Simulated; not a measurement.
A crystal relaxed with r2SCAN+rVV10 in a plane-wave code has space group P2_1/c (No. 14) and a = 4.325 Å, b = 9.996 Å, c = 12.798 Å, β = 109.2°.

```csv
atom,site,x,y,z
Xx,4e,0.3747,0.1973,0.2645
Xx,4e,0.1077,0.3242,0.4892
Se,4e,0.8717,0.1193,0.4026
Se,4e,0.3173,0.4087,0.3469
Se,4e,0.5596,0.2981,0.1217
```

With r2SCAN the valence top lies at Y₂–Γ (0.12 of the way from Y₂) and the conduction bottom at k = (0.130, 0.297, -0.365), 1.51 eV higher; the smallest vertical gap, at Γ–A (0.50 of the way from Γ), is 1.82 eV. HSE06 gives an indirect gap of 1.99 eV, from Y₂–Γ (0.12 of the way from Y₂) to k = (0.130, 0.297, -0.365); the least direct gap is 2.27 eV at Γ–A (0.50 of the way from Γ). The PBE0 gap is indirect, 2.64 eV (Y₂–Γ (0.12 of the way from Y₂) to k = (0.130, 0.297, -0.365)), below the direct gap of 2.92 eV at Γ–A (0.50 of the way from Γ). Meshes: r2SCAN 6×4×2, HSE06 4×2×2, PBE0 4×2×2.

Q: Which element is Xx?
A. As
B. Bi
C. Sb
D. P

A: A. Xx is As: As2Se3 (P2_1/c) from a database structure. Around As lie 3 Se at 2.41–2.44 Å; around As lie 3 Se at 2.39–2.45 Å; around Se lie 2 As at 2.39–2.42 Å; around Se lie 2 As at 2.41–2.44 Å; around Se lie 2 As at 2.44–2.45 Å.

The values are computed, spin-unpolarised, and not measurements.

The runs are scalar-relativistic, without spin-orbit coupling.

Where an edge lies off the special points, it is a point of the mesh or the k point where a search put PBE's edge or least direct gap, reused for the other functionals, whose own edges may lie a little apart.

Coordinates of k points refer to the reciprocal vectors of the primitive cell of the runs.

The meshes of the hybrids are coarse, so their gaps aren't converged to the digits shown.

Run times: 6 timed runs behind this (inputs of 20 atoms) took 8.3 s to 5.2 min of wall time each (median 41 s), on one NVIDIA H100 GPU, with 2 threads of AMD EPYC 7R13 (Zen 3). Among them: r2SCAN single point, 8.3 s; PBE band structure, 11 s; r2SCAN+rVV10 relaxation, 45 s; HSE06 single point, 4.8 min; PBE0 single point, 5.2 min. This isn't a like-for-like benchmark. The hosts were shared, so the times are rough. The program was a development build.
